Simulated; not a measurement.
Write the native input for the program that does the following.

```yaml
Task: relaxation of cell and atoms
Functional: PBE
Potentials_or_basis: built-in PAW
Cutoff: "420 eV (not typed: the program's choice for these potentials)"
k_mesh: 7 × 7 × 7
Occupations: fermi-dirac, width 0.05 eV
Spin: no spin polarisation
```

Crystal: BW2.

```
W B
1.0
    -2.78400    2.78400    2.37200
     2.78400   -2.78400    2.37200
     2.78400    2.78400   -2.37200
W B
4 2
Direct
  0.83080 0.66920 0.50000
  0.33080 0.83080 0.16160
  0.16920 0.33080 0.50000
  0.66920 0.16920 0.83840
  0.75000 0.75000 0.00000
  0.25000 0.25000 0.00000
```

The input as run:

input.yaml

```yaml
crystal:
  lattice:
    - [-2.784, 2.784, 2.372]
    - [2.784, -2.784, 2.372]
    - [2.784, 2.784, -2.372]
  atoms:
    - { symbol: W, position: [0.8308, 0.6692, 0.5] }
    - { symbol: W, position: [0.3308, 0.8308, 0.1616] }
    - { symbol: W, position: [0.1692, 0.3308, 0.5] }
    - { symbol: W, position: [0.6692, 0.1692, 0.8384] }
    - { symbol: B, position: [0.75, 0.75, 0.0] }
    - { symbol: B, position: [0.25, 0.25, 0.0] }
hamiltonian:
  xc: pbe
  pseudopotentials: { kind: paw }
kpoints:
  mp_grid: { grid: [7, 7, 7] }
scf:
  occupations: { method: fermi_dirac, width: 0.05 }
output:
  forces: true
  stress: true
  eigenvalues: true
relax:
  f_tol: 0.01
  max_steps: 40
  cell: { stress_tol: 0.05 }
```

Potentials or basis: built-in PAW.

The run is started by

```bash
$ dft run input.yaml --threads 2 --pin off --max-ram 5632MiB --backend cpu --events-out ev --progress --plain --runs-dir out
```

Results of the run:

```json
{
 "Relaxed volume": "12.43 Å³/atom",
 "Relaxed cell": "a = 4.616 Å, b = 4.616 Å, c = 4.616 Å, α = 105.59°, β = 105.59°, γ = 117.54°",
 "Space group after relaxing (to 0.05 Å)": "I4/mcm (No. 140)",
 "Energy gained by relaxing": "3.1 meV/atom",
 "Ionic steps": "6",
 "Pressure after relaxing": "0.0 GPa",
 "Band gap on the k mesh": "none (metal or under the smearing width)"
}
```

Caveat: the plane-wave basis is chosen anew once the cell has moved, so the energies of steps on either side of that aren't comparable.

Run time: 21 s on 2 threads of AMD EPYC 7R43 64-Core Processor (Zen 3), on a shared host, peak memory 0.47 GiB.
